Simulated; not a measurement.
**ScRu under changes of volume**

One of the cells (16.430 Å³/atom); the others are scaled copies at fixed shape and fractional positions:

```xyz
2
Lattice="3.2030 0.0000 0.0000 0.0000 3.2030 0.0000 0.0000 0.0000 3.2030" Properties=species:S:1:pos:R:3 pbc="T T T"
Ru    0.0000    0.0000    0.0000
Sc    1.6015    1.6015    1.6015
```

- Program: an electronic-structure code
- Functional: PBE
- Potentials or basis: built-in PAW
- Cutoff: 420 eV (not typed: the program's choice for these potentials)
- k mesh: 8 × 8 × 8
- Occupations: fermi-dirac, width 0.05 eV
- Spin: no spin polarisation

| volume (Å³/atom) | energy over the lowest point (meV/atom) | pressure (GPa) |
| --- | --- | --- |
| 15.444 | 35.03 | 11.2 |
| 15.773 | 16.19 | 7.4 |
| 16.102 | 4.77 | 4.0 |
| 16.430 | 0.00 | 0.9 |
| 16.759 | 1.24 | -1.8 |
| 17.087 | 7.87 | -4.3 |
| 17.416 | ? | ? |

Task: What does the run at 17.416 Å³/atom give?

Result: Energy over the lowest point 19.38 meV/atom; pressure -6.6 GPa.

Worked out: A Birch-Murnaghan fit of order 3 (a polynomial in V^(-2/3)) to the other rows has its minimum at 16.52 Å³/atom with B0 = V·E''(V) = 143 GPa and B' = 4.2. It gives 19.41 meV/atom at 17.416 Å³/atom, against the run's 19.38, and -dE/dV = -6.7 GPa, against -6.6.

Energies are extrapolated to zero smearing.

Timing: 7 timed runs behind this (PBE single point; inputs of 2 atoms) took 0.97 to 1.6 s of wall time each (median 1.2 s), on one thread of Intel Xeon Platinum 8488C (Sapphire Rapids). Launch command: `dft run input.yaml --threads 1 --pin off --max-ram 2560MiB --backend cpu --events-out ev --progress --plain --runs-dir out`. The hosts were shared, so the times are rough. The program was a development build.
